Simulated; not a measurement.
## TiNi: the effect of starting spin order

The system is TiNi.

```xyz
2
Lattice="2.9881 0.0000 0.0000 0.0000 2.9881 0.0000 0.0000 0.0000 2.9881" Properties=species:S:1:pos:R:3 pbc="T T T"
Ni    0.0000    0.0000    0.0000
Ti    1.4940    1.4940    1.4940
```

The cell comes from a database or a generator and needn't be the stable form of this composition.

Alike in all runs:

* Program: an electronic-structure code
* Task: single point
* Functional: PBE
* Potentials or basis: built-in PAW
* Cutoff: 420 eV (not typed: the program's choice for these potentials)
* k mesh: 7 × 7 × 7
* Occupations: fermi-dirac, width 0.05 eV
* Hubbard terms: Ni d U = 4 eV, Ti d U = 6 eV

```tsv
starting spin order	energy over the lowest run (meV/atom)	pressure (GPa)	final net moment (μB)
non-magnetic	?	?	?
random non-collinear	0.0	29.3	2.00
antiferromagnetic non-collinear	2.8	29.6	2.00
```

Problem. What does the run with starting spin order non-magnetic give?

Solution. Energy over the lowest run 524.8 meV/atom; pressure 14.3 GPa; final net moment 0.00 μB.

Caveats: the U is typed as a test and isn't derived for this compound; the magnetic or orbital state may not be the lowest (some runs); the pressure on the cell as given is tens of GPa (some runs); U without spin polarisation on a metal has little footing (some runs); the starting moments weren't kept (some runs).

Timing: 3 timed runs behind this (PBE+U single point; inputs of 2 atoms) took 1.1 s to 2.8 min of wall time each, on 2 threads of Arm Neoverse V2. Launch command: `dft run input.yaml --threads 2 --pin off --max-ram 5632MiB --backend cpu --events-out ev --progress --plain --runs-dir out`. The hosts were shared with other jobs. The program was a development build.
